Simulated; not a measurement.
Zr2CN:

```xyz
4
Lattice="1.6450 0.9497 5.3726 -1.6450 0.9497 5.3726 0.0000 -1.8995 5.3726" Properties=species:S:1:pos:R:3 pbc="T T T"
Zr    0.0000    0.0000    4.0445
Zr    0.0000    0.0000   12.0734
N     0.0000    0.0000    8.0589
C     0.0000    0.0000    0.0000
```

The cell comes from a database or a generator and needn't be the stable form of this composition.

Base run:

```yaml
Program: an electronic-structure code
Functional: PBEsol
Potentials_or_basis: built-in PAW
Cutoff: 420 eV
Density_cutoff: 1680 eV
k_mesh: 9 × 9 × 9
Occupations: fermi-dirac, width 0.05 eV
Spin: no spin polarisation
Hubbard_terms: Zr d U = 4 eV
```

Its results: band gap on the k mesh none (metal or under the smearing width); pressure -0.8 GPa; largest force 0.023 eV/Å.

Problem. The run is repeated on the same cell with these changes: hubbard terms from Zr d U = 4 eV to Zr d U = 3 eV. What comes out?

Solution. Band gap on the k mesh none (metal or under the smearing width); pressure -2.2 GPa; largest force 0.004 eV/Å.

Caveats: U without spin polarisation on a metal has little footing; the PAW data sets come from PBE, with cores solved anew for the run's functional, which leaves a small shift of forces and pressure.

Not every run made on this cell is shown here.

Timing: of two timed runs behind this (PBEsol+U band structure; inputs of 4 atoms), the shorter took 4 s of wall time and the longer 4.3 s, on 2 threads of Intel Xeon 6975P-C (Granite Rapids). Launch command: `dft run input.yaml --threads 2 --pin off --max-ram 5632MiB --backend cpu --events-out ev --progress --plain --runs-dir out`. The hosts were shared with other jobs. The program was a development build.
